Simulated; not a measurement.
# A series in volume scale on BaScO₂F

All results are calculated. Free energy against uniform scaling of the volume at fixed shape and fractions; periodic cell, basis, potentials, k mesh and filling as listed.

The cell before it is scaled or strained (space group P4/mmm, No. 123):
```
cell vectors (Å)
   4.2069     0.0000     0.0000
   0.0000     4.2069     0.0000
   0.0000     0.0000     4.2114
atoms (fractions of the cell vectors)
Ba  0.50000  0.50000  0.50000
Sc  0.00000  0.00000  0.00000
O   0.50000  0.00000  0.00000
O   0.00000  0.50000  0.00000
F   0.00000  0.00000  0.50000
```

Settings of every row: functional PBE; dispersion none; potentials PAW; wave cutoff 470 eV; density cutoff 1880 eV; k mesh 4x4x4; k shift 0x0x0; occupations fixed; smearing width 0 eV; spin none.

Limits: no spin-orbit coupling, which can matter with elements this heavy; the cell comes from a prototype or a list of computed structures and needn't be the stable phase.

| row | volume scale | V (Å³/atom) | energy above lowest point (meV/atom) |
| --- | --- | --- | --- |
| 1 | 0.94 | 14.012 | 14.1 |
| 2 | 0.96 | 14.31 | 4.5 |
| 3 | 0.98 | 14.609 | 0 |
| 4 | 1 | 14.907 | 0.1 |
| 5 | 1.02 | 15.205 | 4.2 |
| 6 | 1.04 | 15.503 | 11.9 |
| 7 | 1.06 | 15.801 | ? |

Question: what energy above lowest point should row 7 give?

Worked fit of energy above lowest point. Take u = (V_r/V)^(2/3) − 1 with V_r = 14.758 Å³ an atom, which is twice the finite (Eulerian) strain; such expansions in the strain, on which the Birch-Murnaghan equation of state is built, carry the rest volume and the bulk modulus. The shown rows have u = 0.03519, 0.02076, 0.00679, -0.00667, -0.0197, -0.0323. Least squares give energy above lowest point = −0.48 − 7.5 × u + 11807 × u² + 5263 × u³ meV/atom; a parabola predicts inner rows, each left out in turn, worse (root mean square 0.068 against 0.016 meV/atom). All shown rows lie on it to the printed digit. Its lowest point lies at u = 0.0003, or V = 14.75 Å³ an atom, and the curvature there gives the bulk modulus at fixed shape and fractions, B = (4/9)(1 + u)² E″(u)/V = 114 GPa. Letting shape and atoms relax would as a rule lower it, by much in layered, chain or molecular crystals. The withheld row has u = -0.0445, so the fit gives −0.48 − 7.5 × (-0.0445) + 11807 × (-0.0445)² + 5263 × (-0.0445)³ = 22.8 meV/atom.

The calculation gave 23 meV/atom. The fit lies 0.2 meV/atom (0.87 % of the column's range) below it; its largest miss of a shown row is 0.0 meV/atom. This row lies beyond the range of the fit.

Cost: 7 timed runs behind this (inputs of 5 atoms) took 1.6 to 1.8 s of wall time each (median 1.6 s), on one thread (processor not recorded). The program was a development build.
